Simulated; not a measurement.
# CrBrO: the cost of one run

Method: DFT PBE+U, PAW, plane waves, scalar-relativistic; U − J = 3.7 eV on Cr d.

## (1) The structure to begin with

It takes space group Pmmn (No. 59, orthorhombic). Conventional cell: a = 3.232 Å, b = 3.863 Å, c = 8.360 Å, α = 90.00°, β = 90.00°, γ = 90.00°. Cr (site symmetry mm2) has 4 O at 1.98 to 2.01 Å and 2 Br at 2.44 Å as nearest neighbours. O (site symmetry mm2) has 4 Cr at 1.98 to 2.01 Å as nearest neighbours. Around Br (site symmetry mm2) lie 2 Cr at 2.44 Å.

Structure file:

```cif
data_structure
_symmetry_space_group_name_H-M 'Pmmn:1'
_symmetry_Int_Tables_number 59
_cell_length_a 3.2320
_cell_length_b 3.8630
_cell_length_c 8.3600
_cell_angle_alpha 90.000
_cell_angle_beta 90.000
_cell_angle_gamma 90.000
_cell_volume 104.38
loop_
_atom_site_label
_atom_site_type_symbol
_atom_site_symmetry_multiplicity
_atom_site_Wyckoff_symbol
_atom_site_fract_x
_atom_site_fract_y
_atom_site_fract_z
_atom_site_occupancy
Cr1 Cr 2 a 0.50000 0.50000 0.10200 1
O1 O 2 b 0.00000 0.50000 0.96500 1
Br1 Br 2 b 0.00000 0.50000 0.32000 1
```

Labels such as Br6 number the atoms in the order of the input file.

Known so far: 8 plain starts ended in 3 states. The lowest came from “spin on, no moments given (the program may seed its own), plain SCF”: ferromagnetic, site moments Cr1 2.50, Cr2 2.50 μB, total 6.00 μB per cell, a gap of 1.28 eV on the k-mesh, free energy -13455.7206 eV.

Runs to come: parallel moments, default search for lower states; opposed moments +-, default search for lower states; whole orbital fillings typed, symmetry off, plain SCF; the moments typed in its input, symmetry off, plain SCF; the moments typed in its input, standard search for lower states.

A plain SCF has the search for lower states switched off and ends at the first converged state. The default search runs further SCF cycles only where the state itself hints at a lower one. The standard and full searches may also try other magnetic orders and fillings, and need not reach the lowest state. With a search on, the program may also reshape the start on open shells. Ends within 0.2 meV/atom and 0.1 μB count as one state.

Moments by site are taken inside atomic spheres; the rest lies between them.

## (2) Parallel moments, default search for lower states

input.yaml reads:

```yaml
crystal:
  lattice:
    - [3.232, 0.0, 0.0]
    - [0.0, 3.863, 0.0]
    - [0.0, 0.0, 8.36]
  atoms:
    - { symbol: Cr, position: [0.5, 0.5, 0.102], spin: 3.0 }
    - { symbol: Cr, position: [0.0, 0.0, 0.898], spin: 3.0 }
    - { symbol: O, position: [0.0, 0.5, 0.965] }
    - { symbol: O, position: [0.5, 0.0, 0.035] }
    - { symbol: Br, position: [0.0, 0.5, 0.32] }
    - { symbol: Br, position: [0.5, 0.0, 0.68] }
magnetization:
  spin_polarized: true
hamiltonian:
  xc: pbe
  pseudopotentials: { kind: paw }
  hubbard: { sites: [{ species: Cr, l: d, u_eff: 3.7 }] }
basis:
  ecutwfc: 420
kpoints:
  mp_grid: { grid: [7, 6, 3] }
scf:
  occupations: { method: gaussian, width: 0.05 }
output:
  forces: true
  stress: true
```

What time and memory should one allow on 2 threads of an Arm CPU, shared host?

About 22 s, with a peak of 0.57 GiB.
